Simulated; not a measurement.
A surface is cut from this relaxed crystal of InGaAs2:

```cif
data_structure
_symmetry_space_group_name_H-M 'P-4m2'
_symmetry_Int_Tables_number 115
_cell_length_a 4.1441
_cell_length_b 4.1441
_cell_length_c 5.9040
_cell_angle_alpha 90.000
_cell_angle_beta 90.000
_cell_angle_gamma 90.000
_cell_volume 101.39
loop_
_atom_site_label
_atom_site_type_symbol
_atom_site_symmetry_multiplicity
_atom_site_Wyckoff_symbol
_atom_site_fract_x
_atom_site_fract_y
_atom_site_fract_z
_atom_site_occupancy
In1 In 1 d 0.00000 0.00000 0.50000 1
Ga1 Ga 1 b 0.50000 0.50000 0.00000 1
As1 As 2 g 0.50000 0.00000 0.76971 1
```

Miller indices refer to the conventional cell of P-4m2 (No. 115), a = 4.144 Å, b = 4.144 Å, c = 5.904 Å, α = 90.00°, β = 90.00°, γ = 90.00°.

Consider the (001) slab of 8 planes, 10.2 Å thick with 15 Å of vacuum as cut; outer planes As (top) and In (bottom), all atoms relaxed.

Level of theory: DFT PBEsol, scalar-relativistic, plane waves, PAW. Settings: cutoff 420 eV, Γ-centred mesh 8×8×1 on the computed 8-atom cell, Gaussian smearing of 0.10 eV; no spin polarisation. A dipole correction removes the field between periodic images along c.

(1) Predict the surface energy (mean of both faces).

(2) Predict the work function.

(3) Predict the dipole of the slab along +c, per cell.

(4) The top two planes lie 1.360 Å apart in the bulk. How does relaxation change this?

## Answers

(1) 1.48 J/m².

(2) 5.70 eV (top), 4.58 eV (bottom).

(3) -0.11 e·Å.

(4) The spacing becomes 1.327 Å (-2.4 %).

Wall time of the runs, where recorded: PBEsol single point (2 runs, 4 to 8 atoms), 12 to 92 s each; PBEsol cell relaxation (4 atoms), 3.7 min; PBEsol relaxation (8 atoms), 4.7 min. They ran on one thread of various Arm Neoverse and Intel Xeon processors. This isn't a like-for-like benchmark. The hosts were shared with other jobs. The program was a development build.
